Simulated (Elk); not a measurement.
**Turning relativity up and down in MoP**

```
CELL_PARAMETERS angstrom
3.22300 0.00000 0.00000
-1.61150 2.79120 0.00000
0.00000 0.00000 3.19100
ATOMIC_POSITIONS crystal
Mo 0.00000 0.00000 0.00000
P 0.33333 0.66667 0.50000
```

The cell is entry 1539074 of the Crystallography Open Database, unrelaxed.

Computed with Elk 11.2.3 (with local patches); functional PBE, scalar-relativistic. Settings: a Γ-centred 11×11×10 k mesh, Fermi–Dirac smearing of 0.054 eV, R·Kmax = 7.5, lmax = 8, sphere radii Mo 2.38, P 2.01 bohr, no spin polarisation. Methods: all-electron APW+lo with Dirac cores.

Elk's basis wasn't converged run by run.

The speed of light is multiplied by the factor in the first column at a fixed cell: 100 is the non-relativistic limit, and factors under 1 make relativity stronger than in nature. Core levels are depths below the Fermi level (valence top where gapped); d and s states are counted within 12 eV under the Fermi level.

```tsv
c/c0	N(EF), interpolated DOS (states/eV/atom)	Mo 3s (eV)	Mo 3p splitting (eV)	centre of filled d (eV)	filled s in the sphere (e)	sphere electrons − Z, Mo
0.8	0.41	?	28.47	-3.21	0.18	-2.047
0.9	0.41	478.7	22.00	-3.19	0.17	-2.031
1	0.41	473.3	17.55	-3.18	0.17	?
1.3	0.40	464.1	?	-3.17	0.17	-1.998
100	0.39	451.6	0.00	-3.14	0.16	-1.967
```

Question: Fill in "Mo 3s (eV)" for the row "0.8".

Answer: 486.6.

Question: Give the missing entry: row "1.3", column "Mo 3p splitting (eV)".

Answer: 10.11.

Question: Fill in "sphere electrons − Z, Mo" for the row "1".

Answer: -2.019.

Question: How does the Mo 3p splitting scale with c?

Answer: From c/c0 = 0.8 to 1.3 it falls from 28.47 to 10.11 eV, a power of c^-2.13. First-order theory gives c^−2; the excess comes from higher orders in (Z/c)², which pull the p1/2 state in.

Cost: 5 timed runs behind this (inputs of 2 atoms) needed 78 to 86 s of wall time each (median 78 s), on one thread of Arm Neoverse N1. Launch command: `OMP_NUM_THREADS=1 elk`. The hosts were shared, so the times are rough.
